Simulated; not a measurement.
# Bands of HgPt

```xyz
2
Lattice="3.0237 0.0000 0.0000 0.0000 3.0237 0.0000 0.0000 0.0000 3.9877" Properties=species:S:1:pos:R:3 pbc="T T T"
Hg    0.0000    0.0000    0.0000
Pt    1.5118    1.5118    1.9938
```

Atom numbers follow the list: Hg1, Pt2.

The conventional cell has a = 3.024 Å, b = 3.024 Å, c = 3.988 Å, α = 90.00°, β = 90.00°, γ = 90.00°. Hg (atom 1) has 8 Pt at 2.92 Å and 4 Hg at 3.02 Å as nearest neighbours. Around Pt (atom 2) lie 8 Hg at 2.92 Å and 4 Pt at 3.02 Å.

Structure from Materials Project entry mp-623 (possibly hypothetical), not relaxed further.

Theory: DFT, PBE, all-electron LAPW, Dirac equation with spin-orbit coupling.

The runs use a Γ-centred 12×12×9 k mesh, Fermi–Dirac smearing of 0.05 eV, basis error target 1 meV/atom, no spin polarisation.

Points in fractions of the reciprocal vectors of this cell: Γ (0, 0, 0), X (0, 0.5, 0), M (0.5, 0.5, 0), Z (0, 0, 0.5), R (0, 0.5, 0.5), A (0.5, 0.5, 0.5). The path joins them by straight lines in the order Γ–X–M–Γ–Z–R–A–Z–X; legs that retrace an earlier one aren't tabulated. Energies are in eV from the Fermi level.

(1) List the levels at R between -14 and 8 eV.

(2) List the levels at M between -14 and 8 eV.

(3) List the levels at X between -14 and 8 eV.

(4) What is the band gap?

Results:

(1) -8.70 (×2), -8.57 (×2), -7.15 (×2), -6.79 (×2), -6.07 (×2), -4.30 (×2), -3.45 (×2), -1.68 (×2), -1.65 (×2), -1.43 (×2), -1.04 (×2), -0.69 (×2), 2.26 (×2), 2.87 (×2).

(2) -8.84 (×2), -8.58 (×2), -7.59 (×2), -7.23 (×2), -5.36 (×2), -3.62 (×2), -2.08 (×2), -1.57 (×2), -1.06 (×2), -0.15 (×2), 0.05 (×2), 0.13 (×2), 3.65 (×2), 4.97 (×2).

(3) -8.42 (×2), -8.17 (×2), -6.88 (×2), -6.53 (×2), -5.93 (×2), -5.49 (×2), -3.97 (×2), -3.66 (×2), -3.25 (×2), -2.18 (×2), -1.41 (×2), 0.84 (×2), 7.87 (×2).

(4) none: bands cross the Fermi level, a metal.

Time and hardware: the run behind this (2 atoms in its input) took 32 min of wall time on one thread of Arm Neoverse N1, with a peak memory of 2.1 GiB. The command was `dft run input.yaml --threads 1 --pin off --max-ram 2048MiB --backend cpu --events-out ev --progress --plain --runs-dir out`. The host was shared, and the program was a development build.
